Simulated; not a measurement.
**K: the effect of target pressure**

Crystal: K.

```xyz
1
Lattice="-2.6976 2.6976 2.6976 2.6976 -2.6976 2.6976 2.6976 2.6976 -2.6976" Properties=species:S:1:pos:R:3 pbc="T T T"
K     0.0000    0.0000    0.0000
```

Alike in all runs:

```yaml
Program: an electronic-structure code
Task: relaxation of cell and atoms
Functional: PBE
Potentials_or_basis: built-in PAW
Cutoff: "420 eV (not typed: the program's choice for these potentials)"
k_mesh: 7 × 7 × 7
Occupations: fermi-dirac, width 0.05 eV
Spin: no spin polarisation
```

Each run relaxes the cell or the atoms first.

```csv
target pressure,relaxed volume (Å³/atom)
0 GPa,73.25
2 GPa,54.01
5 GPa,?
10 GPa,35.61
20 GPa,27.76
30 GPa,22.76
```

Problem. What does the run with target pressure 5 GPa give?

Solution. Relaxed volume 43.59 Å³/atom.

Worked out: A parabola through the other rows of the relaxed volume, of slope -2.93 Å³/atom per GPa there, gives 50.75 Å³/atom, against the run's 43.59.

Caveats: the plane-wave basis is chosen anew once the cell has moved, so the energies of steps on either side of that aren't comparable; the volume moved by over 15 % (some runs).

Cost: 6 timed runs behind this (PBE cell relaxation) took 2.4 to 5.5 s of wall time each (median 4.6 s), on 2 threads of Arm Neoverse V1. Launch command: `dft run input.yaml --threads 2 --pin off --max-ram 5632MiB --backend cpu --events-out ev --progress --plain --runs-dir out`. The hosts were shared with other jobs. The program was a development build.
